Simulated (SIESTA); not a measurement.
GaP: band structure with BLYP

GaP:

```
CELL_PARAMETERS angstrom
3.84172 0.00000 0.00000
-1.92086 3.32703 0.00000
0.00000 0.00000 6.33293
ATOMIC_POSITIONS crystal
Ga 0.33333 0.66667 0.00005
Ga 0.66667 0.33333 0.50005
P 0.33333 0.66667 0.37395
P 0.66667 0.33333 0.87395
```

Measurements of this composition are mostly on another form, of space group No. 216.

```
Program             : SIESTA 5.4.2
Task                : band structure
Functional          : BLYP
Potentials or basis : PseudoDojo 0.4 standard (PBE files)
Basis               : DZP (energy shift 0.003 Ry; two zetas on semicore shells)
Grid cutoff         : 800 Ry
Energy shift        : 0.003 Ry
k mesh              : 8 × 8 × 4
Occupations         : fermi-dirac, width 0.05 eV
Spin                : no spin polarisation
```

| Item | Value |
| --- | --- |
| Pressure | 6.8 GPa |
| Largest force | 0.017 eV/Å |
| Band gap on the k mesh | 1.35 eV, direct |
| Band gap along the path | 1.35 eV, direct |

Forces on the atoms (eV/Å):
```
Ga   0.000  0.000  0.017
Ga   0.000  0.000  0.017
P    0.000  0.000 -0.017
P    0.000  0.000 -0.017
```

Levels at the corners of the path, in eV from the valence-band top:
| point | band 15 | band 16 | band 17 | band 18 | band 19 | band 20 | band 21 | band 22 |
| --- | --- | --- | --- | --- | --- | --- | --- | --- |
| Γ | -1.26 | -0.17 | 0.00 | 0.00 | 1.35 | 1.87 | 3.62 | 3.62 |
| M | -4.19 | -2.77 | -2.45 | -1.24 | 1.62 | 2.90 | 3.99 | 4.70 |
| K | -4.65 | -3.10 | -3.10 | -2.86 | 2.42 | 5.04 | 5.04 | 7.11 |
| Γ | -1.26 | -0.17 | 0.00 | 0.00 | 1.35 | 1.87 | 3.62 | 3.62 |
| A | -0.73 | -0.73 | -0.73 | -0.73 | 2.16 | 2.16 | 4.45 | 4.45 |
| L | -2.21 | -2.21 | -2.13 | -2.13 | 1.73 | 1.73 | 3.17 | 3.17 |
| H | -3.93 | -3.93 | -1.78 | -1.78 | 2.52 | 2.52 | 5.03 | 5.03 |
| A | -0.73 | -0.73 | -0.73 | -0.73 | 2.16 | 2.16 | 4.45 | 4.45 |
| L | -2.21 | -2.21 | -2.13 | -2.13 | 1.73 | 1.73 | 3.17 | 3.17 |
| M | -4.19 | -2.77 | -2.45 | -1.24 | 1.62 | 2.90 | 3.99 | 4.70 |
| K | -4.65 | -3.10 | -3.10 | -2.86 | 2.42 | 5.04 | 5.04 | 7.11 |
| H | -3.93 | -3.93 | -1.78 | -1.78 | 2.52 | 2.52 | 5.03 | 5.03 |

Run time: 110 s on 1 thread of Intel(R) Xeon(R) Platinum 8488C (Sapphire Rapids), on a shared host, peak memory 0.57 GiB.

Caveat: the potentials were made for another functional, which shifts forces and pressure; the basis of atomic orbitals isn't converged, which shifts pressures, moduli and gaps. BLYP gaps usually lie below the measured ones, often by a third to a half.
